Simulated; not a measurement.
## CaH2O2, relaxation

input.yaml:

```yaml
crystal:
  lattice:
    - [3.56981759, 0.0, 0.0]
    - [-1.7849088, 3.09155242, 0.0]
    - [0.0, 0.0, 4.85780683]
  atoms:
    - { symbol: Ca, position: [0.0, 0.0, 0.0] }
    - { symbol: O, position: [0.3333, 0.6667, 0.2346] }
    - { symbol: O, position: [0.6667, 0.3333, 0.7654] }
    - { symbol: H, position: [0.3333, 0.6667, 0.428] }
    - { symbol: H, position: [0.6667, 0.3333, 0.572] }
  symmetry: { tolerance: 0.0003 }
kpoints:
  mp_grid: { grid: [8, 8, 5], shift: [0, 0, 0] }
magnetization:
  spin_polarized: false
scf:
  occupations: { method: fermi_dirac }
  lower_state_search: "off"
hamiltonian:
  pseudopotentials: { kind: paw }
  xc: r2scan
basis:
  ecutwfc: 500
  fft_grid_basis: typed
relax:
  max_steps: 40
  cell: { p_target: 5.0 }
  f_tol: 0.03
output:
  forces: true
  stress: true
  eigenvalues: true
  bader: true
  populations: true
  elf: true
  write_potential: true
  volumetric_format: npy
  dos:
    e_range: [-12, 8]
    de: 0.05
    projected: { site_lists: { Ca: [Ca], H: [H], O: [O] } }
  write_density: true
checkpoint:
  read: saved_state
```

The command:

```bash
dft run input.yaml --threads 2 --pin off --max-ram 2560MiB --backend cpu --events-out ev --progress --plain --runs-dir out
```

Origin of the cell: a database entry, scaled a little.

The smearing width isn't typed, so it takes its default of 0.1 eV.

The saved state is a converged single point of the same cell.

Steps («new basis» is an SCF on plane waves selected anew at the same cell):

| step | ΔH (meV/atom) | max force component (eV/Å) | P (GPa) | volume (Å³) | SCF iterations | step was |
| --- | --- | --- | --- | --- | --- | --- |
| 1 | 0.0 | 1.244 | 3.00 | 53.61 | 5 | accepted |
| 2 | -21.0 | 0.644 | 6.08 | 48.26 | 6 | accepted |
| 3 | -22.9 | 0.329 | 5.85 | 48.61 | 5 | accepted |
| 4 | -23.4 | 0.143 | 5.36 | 48.59 | 5 | accepted |
| 5 | -23.4 | 0.117 | 4.73 | 48.71 | 5 | rejected |
| 6 | -23.5 | 0.001 | 5.00 | 48.62 | 7 | accepted |
| 7 | -22.9 | 0.001 | 5.02 | 48.62 | 6 | new basis |

The starting structure.

Space group P-3m1 (No. 164); the run's cell has a = 3.570 Å, b = 3.570 Å, c = 4.858 Å, α = 90.00°, β = 90.00°, γ = 120.00°. Shortest distances: H–O 0.94 Å, H–H 2.18 Å, Ca–O 2.35 Å, Ca–H 2.93 Å, O–O 3.07 Å, Ca–Ca 3.57 Å.

The relaxed structure.

Space group P-3m1 (No. 164); the run's cell has a = 3.507 Å, b = 3.507 Å, c = 4.564 Å, α = 90.00°, β = 90.00°, γ = 120.00°. Shortest distances: H–O 0.96 Å, H–H 2.06 Å, Ca–O 2.32 Å, Ca–H 2.92 Å, O–O 3.05 Å, Ca–Ca 3.51 Å.

```yaml
crystal:
  lattice:
    - [3.50716, 0.00000, 0.00000]
    - [-1.75358, 3.03729, 0.00000]
    - [0.00000, 0.00000, 4.56385]
  atoms:
    - { symbol: Ca, position: [0.00000, 0.00000, 0.00000] }
    - { symbol: O, position: [0.33333, 0.66667, 0.25012] }
    - { symbol: O, position: [0.66667, 0.33333, 0.74988] }
    - { symbol: H, position: [0.33333, 0.66667, 0.46078] }
    - { symbol: H, position: [0.66667, 0.33333, 0.53922] }
```

```yaml
Enthalpy_lowered_by: 22.9 meV/atom
Volume_change: -9.32 %
Final_pressure: 5.02 GPa
Relaxation_steps_listed: 7
```

Caveats: the relaxation held the start's symmetry, so the end may be a saddle point.

It ran for 28 s of wall time on 2 CPU thread(s) of a shared host, from a saved density.
